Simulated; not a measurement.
Crystal: SnS.

```
Sn S
1.0
     0.00000    3.26514    3.26514
     3.26514    0.00000    3.26514
     3.26514    3.26514    0.00000
Sn S
1 1
Direct
  0.00000 0.00000 0.00000
  0.25000 0.25000 0.25000
```

Measurements of this composition are mostly on another form, of space group No. 62.

Program: an electronic-structure code. Alike in all runs: task single point; level HSE06 form with a typed share of exact exchange; potentials or basis built-in PAW; no spin polarisation; cell as given; k mesh 4 × 4 × 4; cutoff (eV) 420; smearing fermi-dirac 0.05 eV.

Question: Order these runs on this cell by their band gap on the k mesh, lowest first.
A. share of exact exchange 0.2
B. share of exact exchange 0.05
C. share of exact exchange 0.4
D. share of exact exchange 0.5
E. share of exact exchange 0.3

Answer: B (0.26 eV), A (0.49 eV), E (0.66 eV), C (0.84 eV), D (1.04 eV).

Caveats: spin-orbit coupling is left out, which moves the levels of the heavy elements.

A k mesh can miss the band edges.

Run times: 5 timed runs behind this (inputs of 2 atoms) took 13 to 18 s of wall time each (median 16 s), on 2 threads of AMD EPYC 7R32 (Zen 2) or Intel Xeon Platinum 8259CL (Skylake/Cascade Lake). The hosts were shared with other jobs. The program was a development build.
